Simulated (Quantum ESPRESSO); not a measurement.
A calculation with Quantum ESPRESSO 7.5 of Ac (ASE script, structure from a POSCAR):

File run.py:

```python
import numpy as np
from ase.calculators.espresso import Espresso, EspressoProfile
from ase.io import read

atoms = read('POSCAR')

input_data = {
    'control': {'calculation': 'scf', 'prefix': 'pwscf', 'outdir': './tmp', 'tprnfor': True, 'tstress': True, 'disk_io': 'nowf'},
    'system': {'ecutwfc': 55.0, 'ecutrho': 440.0, 'nbnd': 11, 'occupations': 'smearing', 'smearing': 'fd', 'degauss': 0.00367493},
    'electrons': {'conv_thr': 2e-10, 'electron_maxstep': 120, 'mixing_beta': 0.5},
}
pseudopotentials = {'Ac': 'Ac.us.z_11.ld1.psl.v1.0.0-high.upf'}
profile = EspressoProfile(command='pw.x', pseudo_dir='pseudo')
dft = Espresso(profile=profile, input_data=input_data, pseudopotentials=pseudopotentials, kpts=(9, 9, 9), koffset=(0, 0, 0))
atoms.calc = dft

print(f'energy {atoms.get_potential_energy():.8f} eV')
print('forces (eV/A)')
print(np.round(atoms.get_forces(), 6))
print('stress (eV/A^3, Voigt)')
print(np.round(atoms.get_stress(), 8))
print(f'Fermi level {dft.get_fermi_level():.4f} eV')
```

The input POSCAR:

```
Ac
1.0
    0.0000000000      2.6555000000      2.6555000000
    2.6555000000      0.0000000000      2.6555000000
    2.6555000000      2.6555000000      0.0000000000
Ac
1
Direct
    0.0000000000      0.0000000000      0.0000000000
```

Potentials or basis: SSSP 1.3 efficiency PBE.

Run with:

```console
$ OMP_NUM_THREADS=1 python run.py
```

Write the same calculation in another form: native input, structure typed inline.

As run:

File pw.in:

```
&CONTROL
  calculation = 'scf'
  prefix = 'pwscf'
  outdir = './tmp'
  pseudo_dir = './pseudo'
  tprnfor = .true.
  tstress = .true.
  disk_io = 'low'
/
&SYSTEM
  ibrav = 0
  nat = 1
  ntyp = 1
  ecutwfc = 55
  ecutrho = 440
  nbnd = 11
  occupations = 'smearing'
  smearing = 'fd'
  degauss = 0.00367493
/
&ELECTRONS
  conv_thr = 2d-10
  electron_maxstep = 120
  mixing_beta = 0.5
/
ATOMIC_SPECIES
Ac   227.0277 Ac.us.z_11.ld1.psl.v1.0.0-high.upf
CELL_PARAMETERS angstrom
   0.0000000000    2.6555000000    2.6555000000
   2.6555000000    0.0000000000    2.6555000000
   2.6555000000    2.6555000000    0.0000000000
ATOMIC_POSITIONS crystal
Ac     0.0000000000    0.0000000000    0.0000000000
K_POINTS automatic
9 9 9 0 0 0
```

The input pp_density.in:

```
&INPUTPP
  prefix = 'pwscf'
  outdir = './tmp'
  filplot = 'density.dat'
  plot_num = 0
/
&PLOT
  nfile = 1
  filepp(1) = 'density.dat'
  iflag = 3
  output_format = 6
  fileout = 'density.cube'
/
```

Contents of pp_potential.in:

```
&INPUTPP
  prefix = 'pwscf'
  outdir = './tmp'
  filplot = 'potential.dat'
  plot_num = 11
/
&PLOT
  nfile = 1
  filepp(1) = 'potential.dat'
  iflag = 3
  output_format = 6
  fileout = 'potential.cube'
/
```

Potentials or basis: SSSP 1.3 efficiency PBE.

Run with:

```console
$ OMP_NUM_THREADS=1 pw.x -in pw.in > pw.out
$ OMP_NUM_THREADS=1 pp.x -in pp_density.in > pp_density.out
$ OMP_NUM_THREADS=1 pp.x -in pp_potential.in > pp_potential.out
```

Both were run:

|  | ASE script, structure from a POSCAR | native input, structure typed inline |
| --- | --- | --- |
| Pressure | 6.3 GPa | 6.3 GPa |
| Band gap on the k mesh | none (metal or under the smearing width) | none (metal or under the smearing width) |

Keys that steer only the numerical path or the files written may differ.

Caveat: spin-orbit coupling is left out, which moves the levels of the heavy elements.

Of two timed runs behind this (PBE single point), the shorter took 21 s of wall time and the longer 23 s, on one thread of Arm Neoverse V2. The hosts were shared with other jobs, which can slow a run.
